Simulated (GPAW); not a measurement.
# SnSb (Stistaite) (R-3m) in GPAW: equation of state with PBE

Aim: the equation of state of SnSb (Stistaite) with PBE.

All numbers are computed with GPAW 26.7.0; they aren't measurements. Logs are shortened: lines on timing, memory, paths and dates and some standing lists are left out, and cuts for length are marked. The log counts tension as positive stress, the text compression.

## Step 1: The crystal as given

It takes space group R-3m (No. 166, trigonal). Conventional cell: a = 4.307 Å, b = 4.307 Å, c = 10.721 Å, α = 90.00°, β = 90.00°, γ = 120.00°. Sb (site symmetry -3m) has 6 Sn at 3.06 Å as nearest neighbours. Around Sn (site symmetry -3m) lie 6 Sb at 3.06 Å.

## Step 2: Equation of state, PBE

run.py reads:

```python
import spglib
from ase import Atoms
from ase.eos import EquationOfState
from ase.io import Trajectory, read
from ase.units import GPa
from gpaw import GPAW

atoms = read('SnSb.cif')
cell, positions, numbers = spglib.find_primitive(
    (atoms.cell[:], atoms.get_scaled_positions(), atoms.numbers), symprec=1e-4)
atoms = Atoms(numbers, cell=cell, scaled_positions=positions, pbc=True)

traj = Trajectory('eos.traj', 'w')
volumes, energies = [], []
for x in [0.94, 0.96, 0.98, 1.0, 1.02, 1.04, 1.06]:
    a = atoms.copy()
    a.set_cell(atoms.cell * x**(1 / 3), scale_atoms=True)
    calc = GPAW(mode='lcao',
                h=0.18,
                basis='dzp',
                xc='PBE',
                kpts={'size': (5, 5, 5), 'gamma': True},
                occupations={'name': 'fermi-dirac', 'width': 0.05},
                convergence={'density': 1e-05, 'energy': 1e-05},
                maxiter=150,
                txt=f'eos-{x:.2f}.txt')
    a.calc = calc
    energies.append(a.get_potential_energy(force_consistent=True))
    volumes.append(a.get_volume())
    calc.write(f'eos-{x:.2f}.gpw')
    traj.write(a)
    print(f'{x:.2f} {volumes[-1]:10.4f} A^3 {energies[-1]:14.6f} eV', flush=True)

v0, e0, B = EquationOfState(volumes, energies, eos='birchmurnaghan').fit()
print(f'V0 = {v0:.4f} A^3, E0 = {e0:.6f} eV, B0 = {B / GPa:.2f} GPa')
```

SnSb.cif reads:

```cif
data_SnSb
_cell_length_a 4.30682936
_cell_length_b 4.30682936
_cell_length_c 10.72124218
_cell_angle_alpha 90.00000000
_cell_angle_beta 90.00000000
_cell_angle_gamma 120.00000000
_space_group_name_H-M_alt 'R-3m'
_space_group_name_Hall '-R 3 2"'
_space_group_IT_number 166
loop_
_space_group_symop_operation_xyz
'x,y,z'
'-x,-y,-z'
'-y,x-y,z'
'y,-x+y,-z'
'-x+y,-x,z'
'x-y,x,-z'
'y,x,-z'
'-y,-x,z'
'x-y,-y,-z'
'-x+y,y,z'
'-x,-x+y,-z'
'x,x-y,z'
'x+2/3,y+1/3,z+1/3'
'-x+2/3,-y+1/3,-z+1/3'
'-y+2/3,x-y+1/3,z+1/3'
'y+2/3,-x+y+1/3,-z+1/3'
'-x+y+2/3,-x+1/3,z+1/3'
'x-y+2/3,x+1/3,-z+1/3'
'y+2/3,x+1/3,-z+1/3'
'-y+2/3,-x+1/3,z+1/3'
'x-y+2/3,-y+1/3,-z+1/3'
'-x+y+2/3,y+1/3,z+1/3'
'-x+2/3,-x+y+1/3,-z+1/3'
'x+2/3,x-y+1/3,z+1/3'
'x+1/3,y+2/3,z+2/3'
'-x+1/3,-y+2/3,-z+2/3'
'-y+1/3,x-y+2/3,z+2/3'
'y+1/3,-x+y+2/3,-z+2/3'
'-x+y+1/3,-x+2/3,z+2/3'
'x-y+1/3,x+2/3,-z+2/3'
'y+1/3,x+2/3,-z+2/3'
'-y+1/3,-x+2/3,z+2/3'
'x-y+1/3,-y+2/3,-z+2/3'
'-x+y+1/3,y+2/3,z+2/3'
'-x+1/3,-x+y+2/3,-z+2/3'
'x+1/3,x-y+2/3,z+2/3'
loop_
_atom_site_label
_atom_site_type_symbol
_atom_site_symmetry_multiplicity
_atom_site_Wyckoff_symbol
_atom_site_fract_x
_atom_site_fract_y
_atom_site_fract_z
_atom_site_occupancy
Sb1 Sb 3 b 0.3333333333 0.6666666667 0.1666666667 1
Sn1 Sn 3 a 0.0000000000 0.0000000000 0.0000000000 1
```

Potentials or basis: GPAW PAW data sets (gpaw-data 1.2.1), lcao:dzp.

Command:

```bash
> OMP_NUM_THREADS=1 python run.py
```

The log of the run:

```text
__  _  _
 | _ |_)|_||  |
 |__||  | ||/\| - 26.7.0

Input parameters:
  mode=LCAO(),
  basis={'default': 'dzp'},
  convergence={'density': 1e-05, 'energy': 1e-05},
  h=0.18,
  kpts=MonkhorstPack(size=(5, 5, 5), gamma=True),
  maxiter=150,
  occupations=Occupations(name='fermi-dirac', width=0.05),
  xc=XC(name='PBE')

       Sb

       Sn

Atoms  # Å, Bohr magnetons
|   | symbol |         x |         y |         z |    initial magnetic moments |
|---|--------|-----------|-----------|-----------|-----------------------------|
| 0 |     Sb | -0.000000 | -0.000000 |  5.251190 | ( 0.0000,  0.0000,  0.0000) |
| 1 |     Sn | -0.000000 | -0.000000 | -0.000000 | ( 0.0000,  0.0000,  0.0000) |

Unit cell  # Å
| periodic |         x |         y |        z |  lengths |    angles |
|----------|-----------|-----------|----------|----------|-----------|
|      yes |  2.109455 |  1.217894 | 3.500793 | 4.264812 | 59.289200 |
|      yes | -2.109455 |  1.217894 | 3.500793 | 4.264812 | 59.289200 |
|      yes |  0.000000 | -2.435789 | 3.500793 | 4.264812 | 59.289200 |

Number of symmetries: 12
Symmetry operations  # r_c * U_cc + t_c -> r_c
|    | kind |            matrix            |
|----|------|------------------------------|
|  0 |  E   |  1, 0, 0,  0, 1, 0,  0, 0, 1 |
|  1 |  σ   |  1, 0, 0,  0, 0, 1,  0, 1, 0 |
|  2 |  σ   |  0, 1, 0,  1, 0, 0,  0, 0, 1 |
|  3 |  C3  |  0, 1, 0,  0, 0, 1,  1, 0, 0 |
|  4 |  C3  |  0, 0, 1,  1, 0, 0,  0, 1, 0 |
|  5 |  σ   |  0, 0, 1,  0, 1, 0,  1, 0, 0 |
|  6 |  C2  |  0, 0,-1,  0,-1, 0, -1, 0, 0 |
|  7 |  S6  |  0, 0,-1, -1, 0, 0,  0,-1, 0 |
|  8 |  S6  |  0,-1, 0,  0, 0,-1, -1, 0, 0 |
|  9 |  C2  |  0,-1, 0, -1, 0, 0,  0, 0,-1 |
| 10 |  C2  | -1, 0, 0,  0, 0,-1,  0,-1, 0 |
| 11 |  i   | -1, 0, 0,  0,-1, 0,  0, 0,-1 |

BZ-sampling:
  Number of BZ points: 125
  Number of IBZ points: 19

  Monkhorst-Pack size: [5, 5, 5]
  Monkhorst-Pack shift: [0, 0, 0]

K-points  # in reciprocal-cell coordinates
|     |                                coordinates |     weight |
|-----|--------------------------------------------|------------|
|   0 | (  0.00000000,   0.00000000,   0.00000000) | 0.00800000 |
|   1 | (  0.20000000,   0.00000000,  -0.20000000) | 0.04800000 |
|   2 | (  0.20000000,   0.00000000,   0.00000000) | 0.04800000 |
|   3 | (  0.20000000,   0.20000000,  -0.20000000) | 0.04800000 |
|   4 | (  0.20000000,   0.20000000,   0.00000000) | 0.04800000 |
|   5 | (  0.20000000,   0.20000000,   0.20000000) | 0.01600000 |
|   6 | (  0.40000000,  -0.20000000,  -0.20000000) | 0.04800000 |
|   7 | (  0.40000000,   0.00000000,  -0.40000000) | 0.04800000 |
|   8 | (  0.40000000,   0.00000000,  -0.20000000) | 0.09600000 |
|   9 | (  0.40000000,   0.00000000,   0.00000000) | 0.04800000 |
| ... |                                            |            |
|  18 | (  0.40000000,   0.40000000,   0.40000000) | 0.01600000 |

basis functions: 46
Spin-components: 1 (collinear spins)
Bands:           18
Projectors:      12
Spin-degeneracy: 2
Datatype:        <class 'complex'>

Parallelization:
  kpt:    1
  domain: 1
  band:   1

Density:
  Valence electrons: 29.0
  Components: 1
  Grid points: [20 20 20]
  Charge: 0.0  # |e|

Potential:
  Grid points: [20 20 20]

species:
  Sb:
    name:    Antimony
    Z:       51.0
    valence: 15
    core:    36
    charge:  0.0  # [|e|]
    compensation charges:
      type: gauss
      rc: 0.36  # [Å]
      lmax: 2
    cutoffs:
      filter: 2.23  # [Å]
      core: 2.23  # [Å]
    projectors
    | kind |    occ | energy [eV] | rcut [Å] |
    |------|--------|-------------|----------|
    |   5s |  2.000 |     -12.815 |    1.154 |
    |   5p |  3.000 |      -4.830 |    1.233 |
    |   4d | 10.000 |     -33.514 |    1.196 |
    |    s |        |      14.396 |    1.154 |
    |    p |        |      22.381 |    1.233 |
    |    d |        |      -6.303 |    1.196 |

    LCAO basis set for Sb:
      Name: dzp
      File: <dir>
      Number of radial functions: 7
      Number of spherical harmonics: 23
        l=0, rc=6.6250 Bohr: 5s-sz confined orbital
        l=1, rc=8.6719 Bohr: 5p-sz confined orbital
        l=2, rc=3.7656 Bohr: 4d-sz confined orbital
        l=0, rc=3.8125 Bohr: 5s-dz split-valence wave
        l=1, rc=5.1094 Bohr: 5p-dz split-valence wave
        l=2, rc=2.4844 Bohr: 4d-dz split-valence wave
        l=2, rc=8.6719 Bohr: d-type Gaussian polarization
      Number of RI-basis functions 0

  Sn:
    name:    Tin
    Z:       50.0
    valence: 14
    core:    36
    charge:  0.0  # [|e|]
    compensation charges:
      type: gauss
[... 72 lines left out ...]
|      yes | -2.109455 |  1.217894 | 3.500793 | 4.264812 | 59.289200 |
|      yes |  0.000000 | -2.435789 | 3.500793 | 4.264812 | 59.289200 |

Number of symmetries: 12
Symmetry operations  # r_c * U_cc + t_c -> r_c
|    | kind |            matrix            |
|----|------|------------------------------|
|  0 |  E   |  1, 0, 0,  0, 1, 0,  0, 0, 1 |
|  1 |  σ   |  1, 0, 0,  0, 0, 1,  0, 1, 0 |
|  2 |  σ   |  0, 1, 0,  1, 0, 0,  0, 0, 1 |
|  3 |  C3  |  0, 1, 0,  0, 0, 1,  1, 0, 0 |
|  4 |  C3  |  0, 0, 1,  1, 0, 0,  0, 1, 0 |
|  5 |  σ   |  0, 0, 1,  0, 1, 0,  1, 0, 0 |
|  6 |  C2  |  0, 0,-1,  0,-1, 0, -1, 0, 0 |
|  7 |  S6  |  0, 0,-1, -1, 0, 0,  0,-1, 0 |
|  8 |  S6  |  0,-1, 0,  0, 0,-1, -1, 0, 0 |
|  9 |  C2  |  0,-1, 0, -1, 0, 0,  0, 0,-1 |
| 10 |  C2  | -1, 0, 0,  0, 0,-1,  0,-1, 0 |
| 11 |  i   | -1, 0, 0,  0,-1, 0,  0, 0,-1 |

BZ-sampling:
  Number of BZ points: 125
  Number of IBZ points: 19

  Monkhorst-Pack size: [5, 5, 5]
  Monkhorst-Pack shift: [0, 0, 0]

K-points  # in reciprocal-cell coordinates
|     |                                coordinates |     weight |
|-----|--------------------------------------------|------------|
|   0 | (  0.00000000,   0.00000000,   0.00000000) | 0.00800000 |
|   1 | (  0.20000000,   0.00000000,  -0.20000000) | 0.04800000 |
|   2 | (  0.20000000,   0.00000000,   0.00000000) | 0.04800000 |
|   3 | (  0.20000000,   0.20000000,  -0.20000000) | 0.04800000 |
|   4 | (  0.20000000,   0.20000000,   0.00000000) | 0.04800000 |
|   5 | (  0.20000000,   0.20000000,   0.20000000) | 0.01600000 |
|   6 | (  0.40000000,  -0.20000000,  -0.20000000) | 0.04800000 |
|   7 | (  0.40000000,   0.00000000,  -0.40000000) | 0.04800000 |
|   8 | (  0.40000000,   0.00000000,  -0.20000000) | 0.09600000 |
|   9 | (  0.40000000,   0.00000000,   0.00000000) | 0.04800000 |
| ... |                                            |            |
|  18 | (  0.40000000,   0.40000000,   0.40000000) | 0.01600000 |

basis functions: 46
Spin-components: 1 (collinear spins)
Bands:           18
Projectors:      12
Spin-degeneracy: 2
Datatype:        <class 'complex'>

Parallelization:
  kpt:    1
  domain: 1
  band:   1

Density:
  Valence electrons: 29.0
  Components: 1
  Grid points: [20 20 20]
  Charge: 0.0  # |e|

Potential:
  Grid points: [20 20 20]

species:
  Sb:
    name:    Antimony
    Z:       51.0
    valence: 15
    core:    36
    charge:  0.0  # [|e|]
    compensation charges:
      type: gauss
      rc: 0.36  # [Å]
      lmax: 2
    cutoffs:
      filter: 2.23  # [Å]
      core: 2.23  # [Å]
    projectors
    | kind |    occ | energy [eV] | rcut [Å] |
    |------|--------|-------------|----------|
    |   5s |  2.000 |     -12.815 |    1.154 |
    |   5p |  3.000 |      -4.830 |    1.233 |
    |   4d | 10.000 |     -33.514 |    1.196 |
    |    s |        |      14.396 |    1.154 |
    |    p |        |      22.381 |    1.233 |
    |    d |        |      -6.303 |    1.196 |

    LCAO basis set for Sb:
      Name: dzp
      File: <dir>
      Number of radial functions: 7
      Number of spherical harmonics: 23
        l=0, rc=6.6250 Bohr: 5s-sz confined orbital
        l=1, rc=8.6719 Bohr: 5p-sz confined orbital
        l=2, rc=3.7656 Bohr: 4d-sz confined orbital
        l=0, rc=3.8125 Bohr: 5s-dz split-valence wave
        l=1, rc=5.1094 Bohr: 5p-dz split-valence wave
        l=2, rc=2.4844 Bohr: 4d-dz split-valence wave
        l=2, rc=8.6719 Bohr: d-type Gaussian polarization
      Number of RI-basis functions 0

  Sn:
    name:    Tin
    Z:       50.0
    valence: 14
    core:    36
    charge:  0.0  # [|e|]
    compensation charges:
      type: gauss
      rc: 0.38  # [Å]
      lmax: 2
    cutoffs:
      filter: 2.23  # [Å]
      core: 2.35  # [Å]
    projectors
    | kind |    occ | energy [eV] | rcut [Å] |
    |------|--------|-------------|----------|
    |   5s |  2.000 |     -10.538 |    1.201 |
    |   5p |  2.000 |      -3.696 |    1.270 |
    |   4d | 10.000 |     -25.845 |    1.185 |
    |    s |        |      16.674 |    1.201 |
    |    p |        |      23.515 |    1.270 |
    |    d |        |       1.367 |    1.185 |

    LCAO basis set for Sn:
      Name: dzp
      File: <dir>
      Number of radial functions: 7
      Number of spherical harmonics: 23
        l=0, rc=7.1250 Bohr: 5s-sz confined orbital
        l=1, rc=9.5469 Bohr: 5p-sz confined orbital
        l=2, rc=4.0625 Bohr: 4d-sz confined orbital
        l=0, rc=4.1250 Bohr: 5s-dz split-valence wave
        l=1, rc=5.6719 Bohr: 5p-dz split-valence wave
        l=2, rc=2.5938 Bohr: 4d-dz split-valence wave
        l=2, rc=9.5469 Bohr: d-type Gaussian polarization
      Number of RI-basis functions 0

Reference energy: -344292.251555  # eV

eigensolver:
  <gpaw.new.lcao.eigensolver.LCAOEigensolver object>
density mixing:
  MSR1-Mixer
  Pratt-step length: 0.05
  Maximum mixing coefficient: 0.75
  Old densities: 10
  SVD Regularization: 0.005
  Good broyden scale: 1.0
  Trust region scale: 1.0
  Backstep threshold: 4.0
  History deletion threshold: 6.0
  Fourier metric: weight=20.0, sigma=0.015

occupation numbers:
  Fermi-Dirac:
    width: 0.0500  # eV

FastPoissonSolver using
    Stencil: 12*3+1=37 point O(h^6) finite-difference Laplacian
    FFT axes: [np.int64(0), np.int64(1), np.int64(2)]
    FST axes: []

xc functional:
  name: PBE with 2 nearest neighbor stencil
interpolation: tri-quintic # 5. degree polynomial

convergence criteria:
- Maximum integral of absolute [dens]ity change: 1e-05 electrons / valence electron
- Maximum [total energy] change in last 3 cyles: 1e-05 eV / valence electron
- Maximum integral of absolute [eigenst]ate change: 4e-08 eV^2 / valence electron
maximum number of iterations: 150

SCF iterations
|iter     | |      energy | eigst |  dens |
|---------|-|-------------|-------|-------|
|iter:   1| |   -7.633913 |      c|       |
|iter:   2| |   -7.622015 |      c| -1.62 |
|iter:   3| |   -7.558295 |      c| -1.65 |
|iter:   4| |   -7.558376 |      c| -2.21 |
|iter:   5| |   -7.558440c|      c| -2.74 |
|iter:   6| |   -7.558450c|      c| -3.75 |
|iter:   7| |   -7.558450c|      c| -4.34 |
|iter:   8| |   -7.558450c|      c| -5.11c|

Converged in 8 steps
Energy contributions relative to reference atoms: (reference = -344292.251555)

Energy contributions:
  Kinetic:          23.078078
  Coulomb:         -20.730983
  Zero:              0.148255
  External:          0.000000
  Xc:              -10.049722
  Entropy:          -0.008157
  Spinorbit:         0.000000
  ----------------------------
  Free energy:      -7.562529
  Extrapolated:     -7.558450

dipole moment: (-0.000000, -0.000000, -35.518282)  # |e|*Ang

Fermi level: 7.545
Eigenvalues  # (at kpt = [0.000, 0.000, 0.000])
| band index |      eig [eV] | occ [0-2] |
|------------|---------------|-----------|
|          0 |       -21.335 |     2.000 |
|        ... |               |           |
|          7 |       -13.982 |     2.000 |
|          8 |       -13.982 |     2.000 |
|          9 |       -13.981 |     2.000 |
|         10 |        -4.702 |     2.000 |
|         11 |         5.587 |     2.000 |
|         12 |         6.575 |     2.000 |
|         13 |         6.791 |     2.000 |
|         14 |         6.791 |     2.000 |
|         15 |        12.459 |     0.000 |
|         16 |        12.459 |     0.000 |
|         17 |        12.524 |     0.000 |

No gap
No difference between direct/indirect transitions
# Writing to eos-0.94.gpw (mode='')
```

Wall time 2.8 min (1 thread of Arm Neoverse V1, shared host); peak memory 0.36 GiB.

Results:

- Equilibrium volume: 29.47 Å³/atom
- Bulk modulus at fixed shape and positions: 54 GPa
- Pressure derivative of the bulk modulus: 4.9

Energy against volume, from the lowest point:
```
volume (Å³/atom)  energy (meV/atom)
          26.982              41.64
          27.556              23.53
          28.130              10.95
          28.704               3.28
          29.278               0.00
          29.852               0.61
          30.426               4.70
```

Caveat: the cell was scaled at fixed shape and fractional positions, which overstates the stiffness of a crystal with free parameters, most of all of layers and chains; the basis of atomic orbitals isn't converged, which shifts pressures, moduli and gaps.
